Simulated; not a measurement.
**TiS: further runs on the relaxed cell**

One table from this session's results is given with a row withheld; the runs are named, their logs left out.

Program: an electronic-structure code. Level of theory: DFT PBE, scalar-relativistic, plane waves, PAW. These are calculated values, not measurements.

1 further run of the same task is left out (set aside as unsound or not needed).

## The system as given

It takes space group P-6m2 (No. 187, hexagonal). The conventional cell has a = 3.268 Å, b = 3.268 Å, c = 3.220 Å, α = 90.00°, β = 90.00°, γ = 120.00°. Around Ti (site symmetry -6m2) lie 6 S at 2.48 Å. S (site symmetry -6m2) is surrounded by 6 Ti at 2.48 Å.

As a file:

```cif
data_structure
_symmetry_space_group_name_H-M 'P 1'
_symmetry_Int_Tables_number 1
_cell_length_a 3.2677
_cell_length_b 3.2677
_cell_length_c 3.2196
_cell_angle_alpha 90.000
_cell_angle_beta 90.000
_cell_angle_gamma 120.000
_cell_volume 29.77
loop_
_atom_site_label
_atom_site_type_symbol
_atom_site_fract_x
_atom_site_fract_y
_atom_site_fract_z
_atom_site_occupancy
Ti1 Ti 0.66667 0.33333 0.00000 1
S1 S 0.00000 0.00000 0.50000 1
```

It goes back to an entry of the Materials Project, which need not be the stable form.

This cell was relaxed beforehand with the same method: volume 14.89 Å³/atom, gap on the mesh none (metal).

Set-up of the first run:

File input.yaml:

```yaml
crystal:
  lattice:
    - [3.2676892903, 0.0, 0.0]
    - [-1.6338446452, 2.8299019371, 0.0]
    - [0.0, 0.0, 3.2196235268]
  atoms:
    - { symbol: Ti, position: [0.6666666667, 0.3333333333, 0.0] }
    - { symbol: S, position: [0.0, 0.0, 0.5] }
basis:
  ecutwfc: 420
kpoints:
  mp_grid: { grid: [15, 15, 14] }
  band_path:
    path:
      - [[0.0, 0.0, 0.0], [0.5, 0.0, 0.0], [0.33333333, 0.33333333, 0.0], [0.0, 0.0, 0.0], [0.0, 0.0, 0.5], [0.5, 0.0, 0.5], [0.33333333, 0.33333333, 0.5], [0.0, 0.0, 0.5]]
      - [[0.5, 0.0, 0.5], [0.5, 0.0, 0.0]]
      - [[0.33333333, 0.33333333, 0.5], [0.33333333, 0.33333333, 0.0]]
    npoints: 14
hamiltonian:
  xc: pbe
scf:
  occupations: { method: gaussian, width: 0.1 }
  n_extra_bands: 6
output:
  forces: true
  stress: true
  eigenvalues: true
  populations: true
  dos: { projected: true, de: 0.02, nscf_kmesh: { grid: [23, 23, 21] } }
  bader: true
  write_density: true
  write_potential: true
  elf: true
  volumetric_format: npy
```

Launch:

```
$ dft run input.yaml --threads 1 --pin off --max-ram 2560MiB --backend cpu --events-out ev --progress --plain --runs-dir out
```

Among the steps run: Static run: bands, density of states and charges; The cell as listed, for comparison; The cell scaled to 0.97 of its volume; Volume × 1.03; Point at V/V0 = 0.94; The cell scaled to 1.06 of its volume; Volume × 0.91; Point at V/V0 = 1.10; The cell scaled to 0.88 of its volume.

One table of the session follows, with a row left open; its other results are not shown here.

It belongs to the step «Equation of state». 

```
volume (Å³/atom)  energy above the lowest point (meV/atom)  pressure (GPa)
          13.100                                     115.9           23.29
          13.547                                      61.5           16.00
          13.993                                         ?               ?
          14.440                                       6.1            4.50
          14.886                                       0.0           -0.01
          15.333                                       5.5           -3.85
          15.779                                      21.0           -7.12
          16.375                                      54.5          -10.74
```

Q: Estimate the row for volume (Å³/atom) = 13.993 from the others.

Worked estimate for «energy above the lowest point (meV/atom)». A straight line through the neighbours (13.547, 61.5) and (14.440, 6.1) gives 61.5 + (6.1 − 61.5) × (13.993 − 13.547) / (14.440 − 13.547) = 33.8; a parabola fitted to 4 rows on both sides gives 25.8.

As computed: energy above the lowest point (meV/atom): 25.8; pressure (GPa): 9.79. In «energy above the lowest point (meV/atom)» the line misses by +8.0 and the parabola by 0.0.

Wall-clock times with 2 atoms in the input, where recorded: PBE single point (2 runs), 12 to 40 s each; PBE cell relaxation, 38 s; PBE fixed-volume relaxation (7 runs), 40 to 45 s each. They ran on one thread of Arm Neoverse V1 (where recorded). This isn't a like-for-like benchmark. Some hosts were shared, so the times are rough. The program was a development build.
